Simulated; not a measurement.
## What DFT gives for SnSb$_{2}$Te$_{4}$

```
CELL_PARAMETERS angstrom
4.34507 0.00000 0.00000
-2.17253 3.76294 0.00000
-2.17253 1.25431 14.01309
ATOMIC_POSITIONS crystal
Sb 0.43200 0.56800 0.29600
Sb 0.56800 0.43200 0.70400
Te 0.14600 0.85400 0.43800
Te 0.85400 0.14600 0.56200
Sn 0.00000 0.00000 0.00000
Te 0.28400 0.71600 0.85200
Te 0.71600 0.28400 0.14800
```

Single point with PBEsol, no spin polarisation. Cutoff 420 eV, PAW datasets, 8×8×8 Γ-centred k mesh, fermi-dirac filling (width 0.0734 eV).

Electronic structure: It is a metal, with about 0.97 states/eV a cell as the mean within 0.25 eV of the Fermi level, mostly Te p (61 %) and Sb p (16 %).
Charges: Bader charges in e: Sn +0.57, Sb +0.37, Te -0.48 to -0.18. In the mean Sn gives up most and Te takes most.
Forces: The largest is on Te3 (and as large on other atoms): 2.13 eV/Å, components (0.00, 0.00, -2.13). It makes 125° with the line to a nearest neighbour, Te4 at 3.05 Å.
Contacts: Te–Te at 3.05 Å: least valence density 0.27 e/Å³ and ELF 0.43 there. Sb–Te at 3.20 Å: least valence density 0.23 e/Å³ and ELF 0.52 there. Sn–Te at 3.25 Å: least valence density 0.19 e/Å³ and ELF 0.40 there. These are pseudo-fields; inside the PAW spheres they differ from the all-electron ones.
Stress: The pressure is -3.1 GPa (compression positive), so with the atoms held at these fractions the cell would first shrink; the forces are large, so a full relaxation may end otherwise. The principal stresses -5.1, -2.1, -2.1 GPa differ, so its shape would change too.

Origin: a database entry at a rescaled volume. Caveats: forces this large suggest misplaced atoms in the database entry; atoms or cell far from equilibrium.

Time and hardware: the run behind this (7 atoms in its input) took 1.8 min (wall time) on one thread (processor not recorded). The program was a development build.
